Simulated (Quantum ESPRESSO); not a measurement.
# RbCl (Fm-3m) in Quantum ESPRESSO: a series of runs, part 2 of 2

Quantum ESPRESSO 7.5.

## (3) Dielectric tensor, LDA

Input file pw.in:

```
&CONTROL
  calculation = 'scf'
  prefix = 'pwscf'
  outdir = './tmp'
  pseudo_dir = './pseudo'
  tprnfor = .true.
  tstress = .true.
  disk_io = 'low'
/
&SYSTEM
  ibrav = 0
  nat = 2
  ntyp = 2
  ecutwfc = 56
  nbnd = 14
  occupations = 'smearing'
  smearing = 'fd'
  degauss = 0.00367493
/
&ELECTRONS
  conv_thr = 4d-10
  electron_maxstep = 120
  mixing_beta = 0.5
/
ATOMIC_SPECIES
Rb    85.4678 Rb.upf
Cl    35.4500 Cl.upf
CELL_PARAMETERS angstrom
   0.0000000000    3.2740000000    3.2740000000
   3.2740000000    0.0000000000    3.2740000000
   3.2740000000    3.2740000000    0.0000000000
ATOMIC_POSITIONS angstrom
Rb     0.0000000000    0.0000000000    0.0000000000
Cl     3.2740000000    3.2740000000    3.2740000000
K_POINTS automatic
10 10 10 1 1 1
```

Input file scf2.in:

```
&CONTROL
  calculation = 'scf'
  prefix = 'pwscf'
  outdir = './tmp'
  pseudo_dir = './pseudo'
  tprnfor = .true.
  tstress = .true.
  disk_io = 'low'
/
&SYSTEM
  ibrav = 0
  nat = 2
  ntyp = 2
  ecutwfc = 56
  nbnd = 14
  occupations = 'fixed'
/
&ELECTRONS
  conv_thr = 1d-13
  electron_maxstep = 120
  mixing_beta = 0.5
  startingpot = 'file'
  startingwfc = 'file'
/
ATOMIC_SPECIES
Rb    85.4678 Rb.upf
Cl    35.4500 Cl.upf
CELL_PARAMETERS angstrom
   0.0000000000    3.2740000000    3.2740000000
   3.2740000000    0.0000000000    3.2740000000
   3.2740000000    3.2740000000    0.0000000000
ATOMIC_POSITIONS angstrom
Rb     0.0000000000    0.0000000000    0.0000000000
Cl     3.2740000000    3.2740000000    3.2740000000
K_POINTS automatic
10 10 10 1 1 1
```

Input file ph.in:

```
dielectric of RbCl
&INPUTPH
  prefix = 'pwscf'
  outdir = './tmp'
  tr2_ph = 1d-18
  fildyn = 'dyn'
  niter_ph = 90
  alpha_mix(1) = 0.7
  epsil = .true.
  trans = .false.
  zeu = .true.
/
0.0000000000 0.0000000000 0.0000000000
```

Potentials or basis: PseudoDojo 0.4.1 SR LDA standard.

Started as:

```sh
> OMP_NUM_THREADS=1 pw.x -in pw.in > pw.out
> OMP_NUM_THREADS=1 pw.x -in scf2.in > scf2.out
> OMP_NUM_THREADS=1 ph.x -in ph.in > ph.out
```

pw.out:

```text
This program is part of the open-source Quantum ESPRESSO suite
     for quantum simulation of materials; please cite
[... 9 lines left out ...]
     --------------------
     sticks:   dense  smooth     PW     G-vecs:    dense   smooth      PW
     Sum        1177    1177    361                26813    26813    4477

     Using Slab Decomposition

     bravais-lattice index     =            0
     lattice parameter (alat)  =       8.7497  a.u.
     unit-cell volume          =     473.6555 (a.u.)^3
     number of atoms/cell      =            2
     number of atomic types    =            2
     number of electrons       =        16.00
     number of Kohn-Sham states=           14
     kinetic-energy cutoff     =      56.0000  Ry
     charge density cutoff     =     224.0000  Ry
     scf convergence threshold =      4.0E-10
     mixing beta               =       0.5000
     number of iterations used =            8  plain     mixing
     Exchange-correlation= SLA  PW   NOGX NOGC
                           (   1   4   0   0   0   0   0)

     celldm(1)=   8.749687  celldm(2)=   0.000000  celldm(3)=   0.000000
     celldm(4)=   0.000000  celldm(5)=   0.000000  celldm(6)=   0.000000

[... 8 lines left out ...]
               b(3) = (  0.707107  0.707107 -0.707107 )

     PseudoPot. # 1 for Rb read from file:
     Rb.upf
     Pseudo is Norm-conserving + core correction, Zval =  9.0
     Generated using ONCVPSP code by D. R. Hamann
     Using radial grid of 2226 points,  6 beta functions with:
                l(1) =   0
                l(2) =   0
                l(3) =   1
                l(4) =   1
                l(5) =   2
                l(6) =   2

     PseudoPot. # 2 for Cl read from file:
     Cl.upf
     Pseudo is Norm-conserving + core correction, Zval =  7.0
     Generated using ONCVPSP code by D. R. Hamann
     Using radial grid of 1016 points,  6 beta functions with:
                l(1) =   0
                l(2) =   0
                l(3) =   1
                l(4) =   1
                l(5) =   2
                l(6) =   2

     atomic species   valence    mass     pseudopotential
     Rb                9.00    85.46780     Rb( 1.00)
     Cl                7.00    35.45000     Cl( 1.00)

     48 Sym. Ops., with inversion, found

   Cartesian axes

     site n.     atom                  positions (alat units)
         1        Rb     tau(   1) = (   0.0000000   0.0000000   0.0000000  )
         2        Cl     tau(   2) = (   0.7071068   0.7071068   0.7071068  )

     number of k points=   110  Fermi-Dirac smearing, width (Ry)=  0.0037

     Number of k-points >= 100: set verbosity='high' to print them.

     Dense  grid:    26813 G-vectors     FFT dimensions: (  45,  45,  45)

     Initial potential from superposition of free atoms

     starting charge      15.9799, renormalised to      16.0000
     Starting wfcs are    9 randomized atomic wfcs +    5 random wfcs

     Self-consistent Calculation

     iteration #  1     ecut=    56.00 Ry     beta= 0.50
     Davidson diagonalization with overlap
     ethr =  1.00E-02,  avg # of iterations =  6.4

     Threshold (ethr) on eigenvalues was too large:
     Diagonalizing with lowered threshold

     Davidson diagonalization with overlap
     ethr =  4.64E-04,  avg # of iterations =  2.4

     total energy              =     -87.28626578 Ry
     estimated scf accuracy    <       0.07263827 Ry

     iteration #  2     ecut=    56.00 Ry     beta= 0.50
     Davidson diagonalization with overlap
     ethr =  4.54E-04,  avg # of iterations =  2.4

     total energy              =     -87.30291330 Ry
     estimated scf accuracy    <       0.00493757 Ry

     iteration #  3     ecut=    56.00 Ry     beta= 0.50
     Davidson diagonalization with overlap
     ethr =  3.09E-05,  avg # of iterations =  5.7

     total energy              =     -87.30334777 Ry
     estimated scf accuracy    <       0.00084717 Ry

     iteration #  4     ecut=    56.00 Ry     beta= 0.50
     Davidson diagonalization with overlap
     ethr =  5.29E-06,  avg # of iterations =  3.9

     total energy              =     -87.30338329 Ry
     estimated scf accuracy    <       0.00000465 Ry

     iteration #  5     ecut=    56.00 Ry     beta= 0.50
     Davidson diagonalization with overlap
     ethr =  2.91E-08,  avg # of iterations =  3.0

     total energy              =     -87.30338533 Ry
     estimated scf accuracy    <       0.00000039 Ry

     iteration #  6     ecut=    56.00 Ry     beta= 0.50
     Davidson diagonalization with overlap
     ethr =  2.42E-09,  avg # of iterations =  2.2

     total energy              =     -87.30338538 Ry
     estimated scf accuracy    <       0.00000003 Ry

     iteration #  7     ecut=    56.00 Ry     beta= 0.50
     Davidson diagonalization with overlap
     ethr =  2.18E-10,  avg # of iterations =  2.6

     total energy              =     -87.30338539 Ry
     estimated scf accuracy    <          3.7E-09 Ry

     iteration #  8     ecut=    56.00 Ry     beta= 0.50
     Davidson diagonalization with overlap
     ethr =  2.30E-11,  avg # of iterations =  2.5

     End of self-consistent calculation

     Number of k-points >= 100: set verbosity='high' to print the bands.

     the Fermi energy is     3.8707 ev

!    total energy              =     -87.30338539 Ry
     estimated scf accuracy    <          3.1E-10 Ry
     smearing contrib. (-TS)   =      -0.00000000 Ry
     internal energy E=F+TS    =     -87.30338539 Ry

     The total energy is F=E-TS. E is the sum of the following terms:
     one-electron contribution =     -20.56385541 Ry
     hartree contribution      =      15.55210071 Ry
     xc contribution           =     -23.02682063 Ry
     ewald contribution        =     -59.26481006 Ry

     convergence has been achieved in   8 iterations

     Forces acting on atoms (cartesian axes, Ry/au):

     atom    1 type  1   force =     0.00000000    0.00000000   -0.00000000
     atom    2 type  2   force =     0.00000000    0.00000000    0.00000000

     Total force =     0.000000     Total SCF correction =     0.000000

     Computing stress (Cartesian axis) and pressure

          total   stress  (Ry/bohr**3)                   (kbar)     P=      -14.28
  -0.00009708   0.00000000  -0.00000000          -14.28        0.00       -0.00
   0.00000000  -0.00009708  -0.00000000            0.00      -14.28       -0.00
  -0.00000000   0.00000000  -0.00009708           -0.00        0.00      -14.28

=------------------------------------------------------------------------------=
   JOB DONE.
=------------------------------------------------------------------------------=
```

scf2.out:

```text
This program is part of the open-source Quantum ESPRESSO suite
     for quantum simulation of materials; please cite
[... 9 lines left out ...]
     --------------------
     sticks:   dense  smooth     PW     G-vecs:    dense   smooth      PW
     Sum        1177    1177    361                26813    26813    4477
[... 130 lines left out ...]
  -0.00009717   0.00000000   0.00000000          -14.29        0.00        0.00
   0.00000000  -0.00009717   0.00000000            0.00      -14.29        0.00
   0.00000000   0.00000000  -0.00009717            0.00        0.00      -14.29

=------------------------------------------------------------------------------=
   JOB DONE.
=------------------------------------------------------------------------------=
```

It took 6.4 min on 1 thread of Intel Xeon 6975P-C (Granite Rapids), shared host; peak memory 0.13 GiB.

Results:

```
Free energy                             : -1187.8231 eV
Pressure                                : -1.4 GPa
Electronic dielectric tensor (diagonal) : 2.43
Born charges (mean of the diagonal)     : Rb +1.16; Cl -1.16 e
```

Levels at points of the mesh, in eV from the valence-band top:
| k point | band 4 | band 5 | band 6 | band 7 | band 8 | band 9 | band 10 | band 11 | band 12 | band 13 |
| --- | --- | --- | --- | --- | --- | --- | --- | --- | --- | --- |
| (0.05, 0.05, 0.05) | -7.86 | -7.86 | -0.02 | 0.00 | 0.00 | 4.67 | 7.70 | 7.76 | 7.76 | 8.81 |

Electronic dielectric tensor:
```
2.43 0.00 0.00
0.00 2.43 0.00
0.00 0.00 2.43
```

Born effective charge tensors (e):
atom 1, Rb
```
1.16 0.00 0.00
0.00 1.16 0.00
0.00 0.00 1.16
```
atom 2, Cl
```
-1.16  0.00  0.00
 0.00 -1.16  0.00
 0.00  0.00 -1.16
```

## (4) Against experiment

Step 2. Against the measured high-frequency dielectric constant of RbCl, 2.19 (80 K; a printed reference work, textbook), the calculated 2.43 is off by +10.7 %.

Step 3. Measured high-frequency dielectric constant of RbCl: 2.19 (80 K; a printed reference work, textbook). This calculation gives 2.43 (+10.7 %).
